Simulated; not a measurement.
## Forms of AlIn2N3: one energy to predict

Theory: DFT PBE, scalar-relativistic, plane waves, PAW. All cells share a 420 eV cutoff and Γ-centred k meshes spaced at most about 0.3 Å⁻¹ (about 0.25 or finer for metals, 2π included). No spin polarisation.

Temperature and zero-point effects are left out. Rows are sorted by volume; energies count from the lowest form computed. Coordination counts N atoms around Al and In (those within 1.25 times the shortest such distance or 1.15 times the sum of covalent radii, 1.27 where that leaves under three; a plus sign parts nearer from farther groups). The table shows 6 of 13 forms computed.

| row | form | source | atoms | coordination | V (Å³/atom) | gap on mesh (eV) | ΔE (meV/atom) |
| --- | --- | --- | --- | --- | --- | --- | --- |
| 1 | I4/mmm | invented | 6 | Al 6, In 5+1 | 11.7 | 0.69 | 373 |
| 2 | Cmc2_1 | Materials Project | 12 | Al 4, In 4 | 14.0 | 0.88 | 0 |
| 3 | Imm2 | invented | 6 | Al 4, In 4 | 14.0 | 0.48 | 35 |
| 4 | I-4m2 | invented | 6 | Al 4, In 4 | 14.0 | 0.42 | 57 |
| 5 | P3m1 | invented | 6 | Al 4, In 4 | 14.2 | 0.27 | 103 |
| 6 | P4/mmm | invented | 6 | Al 2+4, In 2+2 | 14.5 | 0 | ? |

The cell of row 6:

```
Al In N
1.0
     4.59661    0.00000    0.00000
     0.00000    4.59661    0.00000
     0.00000    0.00000    4.12785
Al In N
1 2 3
Direct
  0.50000 0.50000 0.50000
  0.50000 0.00000 0.00000
  0.00000 0.50000 0.00000
  0.50000 0.00000 0.50000
  0.00000 0.50000 0.50000
  0.50000 0.50000 0.00000
```

**Question.** How far above the lowest form does the open row lie?

**Answer.** 0.85 eV/atom, which puts it above row 1, the highest in the table. Counting N atoms around Al and In, row 6 has Al 2+4, In 2+2 and the lowest form (row 2) has Al 4, In 4.

Materials Project cells can be hypothetical, and an observed structure of this formula, if there is one, may be missing.

Kohn–Sham gaps at this level usually fall short of measured ones. The zero gap of P4/mmm may come from the functional, which often closes small gaps. Cells relaxed within their symmetry can be saddle points. Some candidate types were left out of the draw beforehand, so a known form may be missing.

The open form's large penalty comes from bond geometry more than from coordination number. Indium keeps four nitrogen neighbours, as in the lowest form, but in P4/mmm they lie in a plane around it, which suits sp³ bonding poorly. The shared lattice also stretches the Al–N contacts and compresses some of the In–N ones, the reverse of what the cation sizes require. Volume alone would miss this, since P4/mmm is only slightly roomier than the four-coordinate forms far below it.

Among those forms, rows 2 to 5, the cations are isovalent, so the energy spread probably reflects mainly how well each ordering accommodates the mismatch between Al–N and In–N bonds. Their gaps narrow as the energy rises, but I4/mmm breaks that pattern. Its dense, rocksalt-like coordination is costly here, though its small volume suggests that pressure would favour it, as in the binary nitrides. The ranking does not show whether even Cmc2_1 is stable against separation into AlN and InN.
